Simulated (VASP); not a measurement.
YSi:

```
Y Si
1.0
     2.11777   -5.22805    0.00000
     2.11777    5.22805    0.00000
     0.00000    0.00000    3.80368
Y Si
2 2
Cartesian
  2.1178 3.7580 0.9509
  2.1178 -3.7580 2.8528
  2.1178 0.7968 0.9509
  2.1178 -0.7968 2.8528
```

The cell is a database's computed one.

Program: VASP 6.6.1. Alike in all runs: task band structure; no spin polarisation; cell as given; k mesh 10 × 10 × 10; cutoff (eV) 520; smearing methfessel-paxton 0.1 eV.

Order these runs on this cell by their pressure, lowest first.
A. level LDA; potentials or basis VASP PAW LDA potentials, release 64 (Y_sv, Si)
B. level PBEsol; potentials or basis VASP PAW PBE potentials, release 64 (Y_sv, Si)
C. level r2SCAN; potentials or basis VASP PAW PBE potentials, release 64 (Y_sv, Si)

A (-2.2 GPa), B (0.0 GPa), C (3.0 GPa).

Caveats: the PAW data sets were made with another functional, which shifts forces and pressure a little (some runs).

Wall time of the runs with 4 atoms in the input: PBEsol band structure, 2.7 min; LDA band structure, 3 min; r2SCAN band structure, 11 min. They ran on 4 MPI ranks of Intel Xeon Platinum 8559C (Emerald Rapids). This isn't a like-for-like benchmark. The hosts were shared with other jobs.
